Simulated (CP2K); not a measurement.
The system is ScB2.

```xyz
3
Lattice="3.1500 0.0000 0.0000 -1.5750 2.7280 0.0000 0.0000 0.0000 3.5200" Properties=species:S:1:pos:R:3 pbc="T T T"
Sc    0.0000    0.0000    0.0000
B     1.5750    0.9093    1.7600
B     0.0000    1.8187    1.7600
```

Base run:

```yaml
Program: CP2K 2026.2
Functional: rev-vdW-DF2
Potentials_or_basis: POTENTIAL_UZH Sc GTH-PBE-q11, B GTH-PBE-q3; TZVP-MOLOPT-PBE-GTH basis
Density_cutoff: 9184 eV
k_mesh: 10 × 10 × 8
Occupations: fermi-dirac, width 0.05 eV
Spin: no spin polarisation
```

Its results: band gap on the k mesh none (metal or under the smearing width); pressure -2.9 GPa.

**Question.** After a change of settings the same cell gave: band gap on the k mesh none (metal or under the smearing width); pressure -6.8 GPa. Which change was it?
A. functional from rev-vdW-DF2 to LDA
B. functional from rev-vdW-DF2 to PBEsol
C. functional from rev-vdW-DF2 to SCAN
D. functional from rev-vdW-DF2 to optB88-vdW

**Answer.** A.

Caveats: the potentials were made for another functional, which shifts forces and pressure; the basis of atomic orbitals isn't converged, which shifts pressures, moduli and gaps.

Time and hardware: 7 timed runs behind this (inputs of 3 atoms) took 99 s to 4.9 min of wall time each (median 2.1 min), on one thread of Arm Neoverse V2. Launch command: `OMP_NUM_THREADS=1 cp2k.psmp -i scb2_charges.inp -o scb2_charges.out`. The hosts were shared with other jobs.
